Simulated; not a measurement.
AlH3 with Sc replacing Al: Gradients around a point defect

Defect: Sc replacing Al, neutral cell, 32 atoms; a supercell of AlH3 (space group R-3c) built from an entry of the Crystallography Open Database (COD), with the ions relaxed around the defect (PBE).

```cif
data_structure
_symmetry_space_group_name_H-M 'P 1'
_symmetry_Int_Tables_number 1
_cell_length_a 6.4483
_cell_length_b 6.4483
_cell_length_c 6.4483
_cell_angle_alpha 86.808
_cell_angle_beta 86.808
_cell_angle_gamma 86.808
_cell_volume 266.93
loop_
_atom_site_label
_atom_site_type_symbol
_atom_site_fract_x
_atom_site_fract_y
_atom_site_fract_z
_atom_site_occupancy
Sc1 Sc 0.00000 0.00000 0.00000 1
Al2 Al 0.50000 0.50000 0.00000 1
Al3 Al 0.50000 0.00000 0.50000 1
Al4 Al 0.00000 0.50000 0.50000 1
Al5 Al 0.50000 0.50000 0.50000 1
Al6 Al 0.00000 0.00000 0.50000 1
Al7 Al 0.00000 0.50000 0.00000 1
Al8 Al 0.50000 0.00000 0.00000 1
H9 H 0.43180 0.56213 0.75002 1
H10 H 0.90816 0.08216 0.72902 1
H11 H 0.94128 0.58544 0.24945 1
H12 H 0.42392 0.06639 0.25200 1
H13 H 0.75002 0.43180 0.56213 1
H14 H 0.24945 0.94128 0.58544 1
H15 H 0.25200 0.42392 0.06639 1
H16 H 0.72902 0.90816 0.08216 1
H17 H 0.56213 0.75002 0.43180 1
H18 H 0.06639 0.25200 0.42392 1
H19 H 0.08216 0.72902 0.90816 1
H20 H 0.58544 0.24945 0.94128 1
H21 H 0.56820 0.43787 0.24998 1
H22 H 0.09184 0.91784 0.27098 1
H23 H 0.05872 0.41456 0.75055 1
H24 H 0.57608 0.93361 0.74800 1
H25 H 0.24998 0.56820 0.43787 1
H26 H 0.75055 0.05872 0.41456 1
H27 H 0.74800 0.57608 0.93361 1
H28 H 0.27098 0.09184 0.91784 1
H29 H 0.43787 0.24998 0.56820 1
H30 H 0.93361 0.74800 0.57608 1
H31 H 0.91784 0.27098 0.09184 1
H32 H 0.41456 0.75055 0.05872 1
```

Atoms are numbered from 1 in the order listed; like atoms form one site, named after its first atom.

The defect sits at fractional position (0.0000, 0.0000, 0.0000).

Computed with an electronic-structure code: DFT, PBE, plane waves and PAW, scalar-relativistic, 420 eV cutoff, Γ-centred 3×3×3 k-points, Fermi–Dirac smearing 0.01 eV.

C_Q = eQV_zz/h, which is 24.18 MHz for Q = 1 b and V_zz = 10²¹ V/m²; η = (V_xx − V_yy)/V_zz.

Moments used: Q(45Sc) = -220.0 mb; Q(2H) = 2.858 mb; Q(27Al) = 146.6 mb.

The last gradient column comes from a run on the pure host: its own cell of 8 atoms at the same lattice, PBE, 9×9×9 k-points, ions relaxed with PBE. Small differences can come from the two k-meshes.

Problem. What gradients do the nuclei at and around the defect feel?

Solution. The run is not spin-polarised.

```tsv
site	atoms alike	distance (Å)	V_zz (10²¹ V/m²)	η	C_Q (MHz)	V_zz (η) in the pure host
Sc	1	0.00	-0.28	0.00	1.47	Al 0.008 (0.00)
H10	6	1.91	1.10	0.25	0.076	1.25 (0.17)
H11	6	3.07	1.13	0.21	0.078	1.25 (0.17)
Al6	3	3.22	-2.16	0.04	-7.66	0.008 (0.00)
H12	6	3.32	1.17	0.19	0.081	1.25 (0.17)
H9	6	4.18	1.29	0.16	0.089	1.25 (0.17)
Al2	3	4.43	0.32	0.15	1.12	0.008 (0.00)
Al5	1	5.48	0.11	0.00	0.383	0.008 (0.00)
```

Against the pure host, among the host's own atoms, the gradient tensor moves most on Al6 at 3.22 Å, by 2.16 along its most changed direction (V_zz from 0.008 to -2.16); on Al5, the farthest listed (5.48 Å), it moves by 0.10.

Away from the defect V_zz changes steadily on H from 1.10 at 1.91 Å to 1.29 at 4.18 Å.

The impurity has 6 H at 1.91 Å.

The defect repeats with the cell of 32 atoms, so it feels its images. Al6, Al2 and Al5 lie about as near to a second image as to the first, so V_zz and η there (zeros too) aren't those beside a lone defect. The relaxation keeps the site symmetry -3 of the start, so the impurity can't leave its site; a start off the site could end lower.

Cost: of two timed runs behind this (inputs of 8 to 32 atoms), the shorter took 25 s of wall time and the longer 30 s, on one thread of Arm Neoverse N1 or Arm Neoverse V1. Launch command of the longer: `dft run input.yaml --threads 1 --pin off --max-ram 2560MiB --backend cpu --events-out ev --progress --plain --runs-dir out`. The machines were shared, and the program was a development build.
